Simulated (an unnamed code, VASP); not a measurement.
**Two plane-wave programs on Mg2Ge**

```
CELL_PARAMETERS angstrom
5.69508 0.00000 0.00000
2.84754 4.93209 0.00000
2.84754 1.64403 4.65002
ATOMIC_POSITIONS crystal
Ge 0.75000 0.75000 0.75000
Ge 0.50000 0.50000 0.50000
Mg 0.12500 0.12500 0.62500
Mg 0.12500 0.62500 0.12500
Mg 0.62500 0.12500 0.12500
Mg 0.12500 0.12500 0.12500
```

The cell comes from a database or a generator and needn't be the stable form of this composition.

Alike in both runs: task single point; functional PBEsol; k mesh 6 × 6 × 6; occupations gaussian, width 0.1 eV; no spin polarisation.

|  | VASP | unnamed code |
| --- | --- | --- |
| version | VASP 6.6.1 | unnamed code |
| potentials or method | VASP PAW PBE potentials, release 64 (Ge_d, Mg) | unnamed-code PAW |
| plane-wave cutoff (eV) | 520 | 420 |
| valence electrons in the cell | 36 | 68 |

```csv
,VASP,unnamed code,unnamed code less VASP
gap on the k mesh at the Fermi level (eV),none,none,-
pressure (GPa),-1.4,-1.4,+0.02
```

A gap of «none» marks a metal or a gap that the smearing closes. The functional is the same, so the differences come from potentials, cutoffs and numerics. The two sets of potentials don't hold the same shells in valence.

Caveats: the PAW data sets were made with another functional, which shifts forces and pressure a little (VASP); the PAW data sets come from PBE, with cores solved anew for the run's functional, which leaves a small shift of forces and pressure (unnamed code).

Cost of the runs:

|  | VASP | unnamed code |
| --- | --- | --- |
| wall time | not given | 2.4 s |
| run on | 1 core | 2 threads |
| processor | Intel Xeon 6975P-C (Granite Rapids) | Intel Xeon Platinum 8175M (Skylake/Cascade Lake) |
| launch command | `python run.py` | `dft run input.yaml --threads 2 --pin off --max-ram 5632MiB --backend cpu --events-out ev --progress --plain --runs-dir out` |

Each time is that of a single run on a host shared with other jobs, which can slow it. A run may also have computed things that aren't shown. The unnamed code was a development build. These times show the scale of the cost.
